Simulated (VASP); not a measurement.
# InP (F-43m) in VASP: a series of runs

The runs below take InP through single point, with LDA.

Program: VASP 6.6.1. These are calculated values, not measurements. Logs are shortened: lines on timing, memory, paths and dates and some standing lists are left out, and cuts for length are marked.

## (1) The undisturbed crystal

The structure is cubic, space group F-43m (No. 216). Conventional cell: a = 5.861 Å, b = 5.861 Å, c = 5.861 Å, α = 90.00°, β = 90.00°, γ = 90.00°. In (site symmetry -43m) is surrounded by 4 P at 2.54 Å. Around P (site symmetry -43m) lie 4 In at 2.54 Å.

## (2) Single point, LDA (grid = ENCUT=650 dk=0.45 cell=2x2x2 ISMEAR=0 SIGMA=0.05 LREAL=Auto EDIFF=1e-06)

Contents of INCAR:

```
SYSTEM = InP
PREC = Accurate
ENCUT = 650
EDIFF = 1E-6
ISMEAR = 0
SIGMA = 0.05
LREAL = Auto
LASPH = .TRUE.
NELM = 120
ALGO = Fast
ISIF = 2
LWAVE = .FALSE.
LCHARG = .FALSE.
NBANDS = 80
```

Contents of KPOINTS:

```
regular mesh
0
G
  3 3 3
  0 0 0
```

Contents of POSCAR:

```
InP
1.0
    0.0000000000      5.8610000000      5.8610000000
    5.8610000000      0.0000000000      5.8610000000
    5.8610000000      5.8610000000      0.0000000000
In P
8 8
Direct
    0.0000000000      0.0000000000      0.0000000000
    0.0000000000      0.0000000000      0.5000000000
    0.0000000000      0.5000000000      0.0000000000
    0.0000000000      0.5000000000      0.5000000000
    0.5000000000      0.0000000000      0.0000000000
    0.5000000000      0.0000000000      0.5000000000
    0.5000000000      0.5000000000      0.0000000000
    0.5000000000      0.5000000000      0.5000000000
    0.3750000000      0.3750000000      0.3750000000
    0.3750000000      0.3750000000      0.8750000000
    0.3750000000      0.8750000000      0.3750000000
    0.3750000000      0.8750000000      0.8750000000
    0.8750000000      0.3750000000      0.3750000000
    0.8750000000      0.3750000000      0.8750000000
    0.8750000000      0.8750000000      0.3750000000
    0.8750000000      0.8750000000      0.8750000000
```

Potentials or basis: VASP PAW LDA potentials, release 64 (In_d, P).

On the command line:

```console
$ cat potpaw_LDA.64/In_d/POTCAR potpaw_LDA.64/P/POTCAR > POTCAR
$ mpirun -np 1 vasp_std > vasp.out
```

OUTCAR:

```text
SYSTEM = InP
   PREC = Accurate
   ENCUT = 650
   EDIFF = 1E-6
   ISMEAR = 0
   LREAL = Auto
   LASPH = .TRUE.
   NELM = 120
   ISIF = 2

 Found      4 irreducible k-points:

 Following reciprocal coordinates:
            Coordinates               Weight
  0.000000  0.000000  0.000000      1.000000
  0.333333  0.000000  0.000000      8.000000
  0.333333  0.333333  0.000000      6.000000
 -0.333333  0.333333  0.000000     12.000000
   k-points           NKPTS =      4   k-points in BZ     NKDIM =      4   number of bands    NBANDS=     80
   number of dos      NEDOS =    301   number of ions     NIONS =     16
   total plane-waves  NPLWV = 343000
   dimension x,y,z NGX =    70 NGY =   70 NGZ =   70
   dimension x,y,z NGXF=   140 NGYF=  140 NGZF=  140
   ions per type =               8   8
   NGX,Y,Z   is equivalent  to a cutoff of  14.04, 14.04, 14.04 a.u.
   NGXF,Y,Z  is equivalent  to a cutoff of  28.08, 28.08, 28.08 a.u.
 SYSTEM =  InP
   PREC   = accura    normal or accurate (medium, high low for compatibility)
   ISTART =      0    job   : 0-new  1-cont  2-samecut
   ICHARG =      2    charge: 1-file 2-atom 10-const
   ISPIN  =      1    spin polarized calculation?
   LNONCOLLINEAR =      F non collinear calculations
   LSORBIT =      F    spin-orbit coupling
   LASPH  =      T    aspherical Exc in radial PAW
   ENCUT  =  650.0 eV  47.77 Ry    6.91 a.u.  17.23 17.23 17.23*2*pi/ulx,y,z
   NELM   =    120;   NELMIN=  2; NELMDL= -5     # of ELM steps
   EDIFF  = 0.1E-05   stopping-criterion for ELM
   LREAL  =      T    real-space projection
   EDIFFG = 0.1E-04   stopping-criterion for IOM
   NSW    =      0    number of steps for IOM
   IBRION =     -1    ionic relax: 0-MD 1-quasi-New 2-CG
   NFREE  =      0    steps in history (QN), initial steepest desc. (CG)
   ISIF   =      2    stress and relaxation
   ISYM   =      2    0-nonsym 1-usesym 2-fastsym
   POTIM  = 0.5000    time-step for ionic-motion
   TEBEG  =    0.0;   TEEND  =   0.0 temperature during run
   PSTRESS=    0.0 pullay stress
   NELECT =     144.0000    total number of electrons
   NUPDOWN=      -1.0000    fix difference up-down
   EMIN   =  10.00;   EMAX   =-10.00  energy-range for DOS
   EFERMI =   0.00;   METHOD = LEGACY
   ISMEAR =     0;   SIGMA  =   0.05  broadening in eV -4-tet -1-fermi 0-gaus
   EFERMI_NEDOS =   21; number of points for ismear=-14 and -15
   IALGO  =     68    algorithm
   IMIX   =      4    mixing-type and parameters
     AMIX     =   0.40;   BMIX     =  1.00
     AMIX_MAG =   1.60;   BMIX_MAG =  1.00
  volume/ion in A,a.u.               =      25.17       169.83
  Fermi-wavevector in a.u.,A,eV,Ry     =   1.162021  2.195901 18.371846  1.350293
  Thomas-Fermi vector in A             =   2.298587
   LORBIT       =      0    0 simple, 1 ext, 2 COOP (PROOUT), +10 PAW based schemes
   GGA     = CA    functional components
   LHFCALC =     F    Hartree Fock is set to
   AEXX    =    0.0000 exact exchange contribution
   IVDW    =     0    specifies the selected vdW correction
   LEPSILON=     F    determine dielectric tensor
   LRPA    =     F    only Hartree local field effects (RPA)
 non-spin polarized calculation
 RMM-DIIS sequential band-by-band and
 Gauss-broadening in eV      SIGMA  =   0.05
  energy-cutoff  :      650.00
  volume of cell :      402.67
 maximum number of plane-waves:     15183
 NGX is ok and might be reduce to    70
   NGX = 35   NGY = 35   NGZ = 35

 number of electron     144.0000019 magnetization

 Free energy of the ion-electron system (eV)
  ---------------------------------------------------
  ext. energy  EPLUGINS =         0.00000000
  ---------------------------------------------------
  free energy    TOTEN  =       -77.26587655 eV

  energy without entropy =      -77.26587655  energy(sigma->0) =      -77.26587655

 E-fermi :   5.2516     XC(G=0):  -9.6091

 val. band max:        5.0158930199   @ k =   0.0000   0.0000   0.0000
 cond. band min:       5.5226063932   @ k =   0.0000   0.0000   0.0000
 fundamental gap:      0.5067133732
 Fermi energy:         5.2516467596

 k-point     1 :       0.0000    0.0000    0.0000
  band No.  band energies     occupation
      1      -9.3638      2.00000
      2      -9.3638      2.00000
      3      -9.3638      2.00000
      4      -9.2976      2.00000
      5      -9.2976      2.00000
      6      -9.2976      2.00000
[... 72 lines left out ...]
     79       6.6062      0.00000
     80       6.6064      0.00000

 k-point     2 :       0.3333    0.0000    0.0000
  band No.  band energies     occupation
      1      -9.3406      2.00000
      2      -9.3406      2.00000
      3      -9.3406      2.00000
      4      -9.3051      2.00000
      5      -9.3051      2.00000
      6      -9.3051      2.00000
[... 72 lines left out ...]
     79       7.4599      0.00000
     80       7.4614      0.00000

 k-point     3 :       0.3333    0.3333    0.0000
  band No.  band energies     occupation
      1      -9.3392      2.00000
      2      -9.3392      2.00000
      3      -9.3241      2.00000
      4      -9.2929      2.00000
      5      -9.2929      2.00000
      6      -9.2929      2.00000
[... 72 lines left out ...]
     79       7.7284      0.00000
     80       8.0145      0.00000

 k-point     4 :      -0.3333    0.3333    0.0000
  band No.  band energies     occupation
      1      -9.3207      2.00000
      2      -9.3196      2.00000
      3      -9.3196      2.00000
      4      -9.3102      2.00000
      5      -9.3102      2.00000
      6      -9.2792      2.00000
[... 72 lines left out ...]
     79       8.5917      0.00000
     80       8.6378      0.00000

------------------------ aborting loop because EDIFF is reached ----------------------------------------

  FORCE on cell =-STRESS in cart. coord.  units (eV):
  Direction    XX          YY          ZZ          XY          YZ          ZX
  --------------------------------------------------------------------------------------
  -------------------------------------------------------------------------------------
  Total       -2.7408188     -2.7408188     -2.7408188      0.0000000      0.0000000      0.0000000
  in kB      -10.9055041    -10.9055041    -10.9055041      0.0000000      0.0000000      0.0000000
  external PRESSURE =     -10.9055041 kB  Pullay stress =       0.0000000 kB

 VOLUME and BASIS-vectors are now :
 -----------------------------------------------------------------------------
  energy-cutoff  :      650.00
  volume of cell :      402.67
      direct lattice vectors                 reciprocal lattice vectors
     0.000000000  5.861000000  5.861000000    -0.085309674  0.085309674  0.085309674
     5.861000000  0.000000000  5.861000000     0.085309674 -0.085309674  0.085309674
     5.861000000  5.861000000  0.000000000     0.085309674  0.085309674 -0.085309674

 POSITION                                       TOTAL-FORCE (eV/Angst)
 -----------------------------------------------------------------------------------
      0.00000      0.00000      0.00000         0.000000     -0.000000      0.000000
      2.93050      2.93050      0.00000         0.000000     -0.000000      0.000000
      2.93050      0.00000      2.93050         0.000000      0.000000      0.000000
      5.86100      2.93050      2.93050         0.000000      0.000000      0.000000
      0.00000      2.93050      2.93050         0.000000      0.000000      0.000000
      2.93050      5.86100      2.93050         0.000000      0.000000      0.000000
[... 8 lines left out ...]
      7.32625      7.32625     10.25675        -0.000000     -0.000000     -0.000000
     10.25675     10.25675     10.25675        -0.000000     -0.000000     -0.000000
 -----------------------------------------------------------------------------------
    total drift:                                0.000001      0.000001      0.000001

  FREE ENERGIE OF THE ION-ELECTRON SYSTEM (eV)
  ---------------------------------------------------
  free  energy   TOTEN  =       -77.2658765536 eV

  energy  without entropy=      -77.2658765536  energy(sigma->0) =      -77.26587655
```

Run time: 3.9 min. Hardware: 1 thread of Intel Xeon 6975P-C (Granite Rapids), shared host; peak memory 0.55 GiB.

The run converged, but some of its settings lie outside the range that counts as converged, so its numbers aren't taken as properties of the crystal.

What came out:

```
Free energy            : -77.2659 eV
Pressure               : -1.1 GPa
Band gap on the k mesh : 0.51 eV
```

Caveat: spin-orbit coupling is left out, which moves the levels of the heavy elements.

## (3) Single point, LDA (grid = ENCUT=400 dk=0.35 cell=3x3x2 ISMEAR=0 SIGMA=0.05 LREAL=Auto EDIFF=1e-06)

Contents of INCAR:

```
  ALGO = Fast
  EDIFF = 1E-6
  ENCUT = 400
  GGA = CA
  ISIF = 2
  ISMEAR = 0
  KPAR = 2
  LASPH = T
  LCHARG = F
  LREAL = Auto
  LWAVE = F
  NBANDS = 174
  NCORE = 1
  NELM = 120
  PREC = Accurate
  SIGMA = 0.05
```

Contents of KPOINTS:

```
k-points
0
Gamma
  2 2 3
```

Contents of POSCAR:

```
InP
1.0
    0.0000000000      8.7915000000      8.7915000000
    8.7915000000      0.0000000000      8.7915000000
    5.8610000000      5.8610000000      0.0000000000
In P
18 18
Direct
    0.0000000000      0.0000000000      0.0000000000
    0.0000000000      0.0000000000      0.5000000000
    0.0000000000      0.3333333333      0.0000000000
    0.0000000000      0.3333333333      0.5000000000
    0.0000000000      0.6666666667      0.0000000000
    0.0000000000      0.6666666667      0.5000000000
    0.3333333333      0.0000000000      0.0000000000
    0.3333333333      0.0000000000      0.5000000000
    0.3333333333      0.3333333333      0.0000000000
    0.3333333333      0.3333333333      0.5000000000
    0.3333333333      0.6666666667      0.0000000000
    0.3333333333      0.6666666667      0.5000000000
    0.6666666667      0.0000000000      0.0000000000
    0.6666666667      0.0000000000      0.5000000000
    0.6666666667      0.3333333333      0.0000000000
    0.6666666667      0.3333333333      0.5000000000
    0.6666666667      0.6666666667      0.0000000000
    0.6666666667      0.6666666667      0.5000000000
    0.2500000000      0.2500000000      0.3750000000
    0.2500000000      0.2500000000      0.8750000000
    0.2500000000      0.5833333333      0.3750000000
    0.2500000000      0.5833333333      0.8750000000
    0.2500000000      0.9166666667      0.3750000000
    0.2500000000      0.9166666667      0.8750000000
    0.5833333333      0.2500000000      0.3750000000
    0.5833333333      0.2500000000      0.8750000000
    0.5833333333      0.5833333333      0.3750000000
    0.5833333333      0.5833333333      0.8750000000
    0.5833333333      0.9166666667      0.3750000000
    0.5833333333      0.9166666667      0.8750000000
    0.9166666667      0.2500000000      0.3750000000
    0.9166666667      0.2500000000      0.8750000000
    0.9166666667      0.5833333333      0.3750000000
    0.9166666667      0.5833333333      0.8750000000
    0.9166666667      0.9166666667      0.3750000000
    0.9166666667      0.9166666667      0.8750000000
```

Potentials or basis: VASP PAW LDA potentials, release 64 (In_d, P).

On the command line:

```console
$ cat potpaw_LDA.64/In_d/POTCAR potpaw_LDA.64/P/POTCAR > POTCAR
$ mpirun -np 4 vasp_std > vasp.out
```

It took 9.6 min on 4 MPI ranks of Intel Xeon Platinum 8488C (Sapphire Rapids), shared host; peak memory 0.52 GiB.

The run converged, but some of its settings lie outside the range that counts as converged, so its numbers aren't taken as properties of the crystal.

Results:

```yaml
Free_energy: -173.8317 eV
Pressure: -1.2 GPa
Band_gap_on_the_k_mesh: 0.51 eV
```

Caveat: spin-orbit coupling is left out, which moves the levels of the heavy elements.
